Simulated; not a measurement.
Bulk crystal (TaN) after relaxation:

Space group P-6m2 (No. 187). a = 2.950 Å, b = 2.950 Å, c = 2.898 Å, α = 90.00°, β = 90.00°, γ = 120.00°
```csv
atom,site,symmetry,x,y,z
Ta,1d,-6m2,0.3333,0.6667,0.5000
N,1a,-6m2,0.0000,0.0000,0.0000
```

Miller indices refer to the conventional cell of P-6m2 (No. 187), a = 2.950 Å, b = 2.950 Å, c = 2.898 Å, α = 90.00°, β = 90.00°, γ = 120.00°.

The (100) slab of 10 planes, 11.1 Å thick with 15 Å of vacuum as cut; outer planes Ta (top) and N (bottom).

Level of theory: DFT PBE, scalar-relativistic, plane waves, PAW. Cutoff 420 eV; k points 12×12×1 on the computed 10-atom cell (Γ-centred); Gaussian smearing, width 0.10 eV; no spin polarisation. The cell repeats along c with a dipole correction in the vacuum.

The work function read from the bulk's Fermi level differs by 0.38 eV, so the slab's middle doesn't match the bulk reference (too thin, or relaxed to another structure or magnetic state).

Results for the relaxed slab:

For the relaxed slab, the surface energy (mean of both faces) is 2.71 J/m². The work function is 5.38 eV (top), 5.22 eV (bottom) and the dipole of the slab along +c, per cell is -0.01 e·Å.

Relaxation lowers the energy by 0.374 J/m² a face; the largest move is 0.178 Å.

| plane (bottom to top) | atoms | spacing to next, bulk (Å) | relaxed (Å) | change (%) |
| --- | --- | --- | --- | --- |
| 1 | N | 0.852 | 0.595 | -30.2 |
| 2 | Ta | 1.703 | 1.773 | +4.1 |
| 3 | N | 0.852 | 0.837 | -1.7 |
| 4 | Ta | 1.703 | 1.718 | +0.9 |
| 5 | N | 0.852 | 0.845 | -0.8 |
| 6 | Ta | 1.703 | 1.713 | +0.6 |
| 7 | N | 0.852 | 0.858 | +0.7 |
| 8 | Ta | 1.703 | 1.680 | -1.3 |
| 9 | N | 0.852 | 0.867 | +1.8 |
| 10 | Ta |  |  |  |

Spin-orbit coupling is left out, which matters for the bands of heavy elements.

The reference crystal is a form of TaN, which isn't its usual structure.

Wall-clock times, where recorded: PBE cell relaxation (2 atoms), 59 s on one thread of Arm Neoverse V2; PBE single point (2 runs, 2 to 10 atoms), 29 s to 2.7 min each on one thread of Intel Xeon at 2.5 GHz (Skylake/Cascade Lake); PBE relaxation (10 atoms), 9.1 min on one thread of Intel Xeon at 2.5 GHz (Skylake/Cascade Lake). Launch command: `dft run input.yaml --threads 1 --pin off --max-ram 2560MiB --backend cpu --events-out ev --progress --plain --runs-dir out`. The times give a sense of scale, and aren't a controlled comparison. The hosts were shared, and the program was a development build.
